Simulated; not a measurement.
## A series in volume scale on SrHg

All results are calculated. Periodic Kohn-Sham DFT of a crystal at fixed atoms, scaled to volume_scale times the given cell; pressure positive in compression, energy less spherical unpolarised free atoms, largest_vzz the field gradient of largest size among the nuclei.

The cell before it is scaled or strained (space group Pm-3m, No. 221):
```
CELL_PARAMETERS angstrom
3.95500 0.00000 0.00000
0.00000 3.95500 0.00000
0.00000 0.00000 3.95500
ATOMIC_POSITIONS crystal
Sr 0.50000 0.50000 0.50000
Hg 0.00000 0.00000 0.00000
```

Settings of every row: method all-electron PAW; functional PBEsol; relativity scalar; k mesh 8x8x8; filling fermi-dirac; smearing width 0.08 eV; nucleus gaussian.

Atom start moment: 0 on all atoms.

Limits: no spin-orbit coupling on heavy atoms.

```
row  volume scale  V (Å³/atom)  pressure (GPa)
  1          0.94       29.076           1.164
  2          0.96       29.695           0.378
  3          0.98       30.313          -0.317
  4          0.99       30.623          -0.633
  5             1       30.932          -0.931
  6          1.01       31.241           -1.21
  7          1.02       31.551          -1.472
  8          1.04       32.169           -1.95
  9          1.06       32.788               ?
```

Question: what pressure should row 9 give?

Worked fit of pressure. Take u = (V_r/V)^(2/3) − 1 with V_r = 30.777 Å³ an atom, which is twice the finite (Eulerian) strain; such expansions in the strain, on which the Birch-Murnaghan equation of state is built, carry the rest volume and the bulk modulus. The shown rows have u = 0.03863, 0.02415, 0.01018, 0.00335, -0.00334, -0.00993, -0.01642, -0.02906. Least squares give pressure = −0.784 + 44.368 × u + 150.76 × u² + 158 × u³ GPa; a parabola predicts inner rows, each left out in turn, worse (root mean square 0.0017 against 0.00071 GPa). The rows lie off it by 0.000, 0.000, 0.000, 0.001, 0.000, 0.000, 0.001, 0.000. The pressure vanishes at u = 0.0167, or V = 30.02 Å³ an atom, and there the bulk modulus at fixed shape and fractions is B = −V dP/dV = (2/3)(1 + u) dP/du = 33.6 GPa. The withheld row has u = -0.04132, so the fit gives −0.784 + 44.368 × (-0.04132) + 150.76 × (-0.04132)² + 158 × (-0.04132)³ = -2.371 GPa.

The calculation gave -2.372 GPa. The fit lies 0.001 GPa (0.028 % of the column's range) above it, one unit of the last digit. This row lies beyond the range of the fit.

Time and hardware: 9 timed runs behind this (inputs of 2 atoms) needed 6.3 to 12 s of wall time each (median 6.6 s), on one thread of Arm Neoverse V2. Launch command: `dft run input.yaml --threads 1 --pin off --max-ram 3072MiB --backend cpu --events-out ev --progress --plain --runs-dir out`. The hosts were shared with other jobs. The program was a development build.
